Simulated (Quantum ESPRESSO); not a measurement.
**CdSnAs2 under changes of volume**

One of the cells (28.431 Å³/atom); the others are scaled copies at fixed shape and fractional positions:

```xyz
8
Lattice="-3.0730 3.0730 6.0212 3.0730 -3.0730 6.0212 3.0730 3.0730 -6.0212" Properties=species:S:1:pos:R:3 pbc="T T T"
Sn    0.0000    0.0000    6.0212
Sn    3.0730    0.0000    3.0106
Cd    0.0000    3.0730    3.0106
Cd    0.0000    0.0000    0.0000
As   -1.5080    1.5365    7.5265
As    1.5365    1.5650   -1.5053
As    4.5810    1.5365    1.5053
As    1.5365    1.5080    4.5159
```

The cell is a database's computed one.

| Property | Result |
| --- | --- |
| Program | Quantum ESPRESSO 7.5 |
| Functional | LDA |
| Potentials or basis | GBRV 1.5 LDA |
| Cutoff | 925 eV |
| Density cutoff | 7401 eV |
| k mesh | 4 × 4 × 4 |
| Occupations | fermi-dirac, width 0.05 eV |
| Spin | no spin polarisation |

```csv
volume (Å³/atom),energy over the lowest point (meV/atom),pressure (GPa)
26.725,2.28,1.2
27.294,0.00,-0.2
27.862,?,?
28.431,8.22,-2.4
28.999,17.80,-3.3
29.568,30.45,-4.1
30.137,45.85,-4.8
```

Problem. What does the run at 27.862 Å³/atom give?

Solution. Energy over the lowest point 2.14 meV/atom; pressure -1.3 GPa.

Worked out: A Birch-Murnaghan fit of order 3 (a polynomial in V^(-2/3)) to the other rows has its minimum at 27.29 Å³/atom with B0 = V·E''(V) = 60 GPa and B' = 4.8 at fixed shape and positions, which overstates the stiffness. It gives 2.14 meV/atom at 27.862 Å³/atom, against the run's 2.14, and -dE/dV = -1.2 GPa, against -1.3.

Energies are extrapolated to zero smearing.

Run times: 7 timed runs behind this (LDA single point; inputs of 8 atoms) took 2.9 to 3.2 min of wall time each (median 3 min), on 2 MPI ranks of Intel Xeon 6975P-C (Granite Rapids). Launch command: `OMP_NUM_THREADS=1 mpirun -n 2 pw.x -nk 2 -in pw.in > pw.out`. The hosts were shared, so the times are rough.
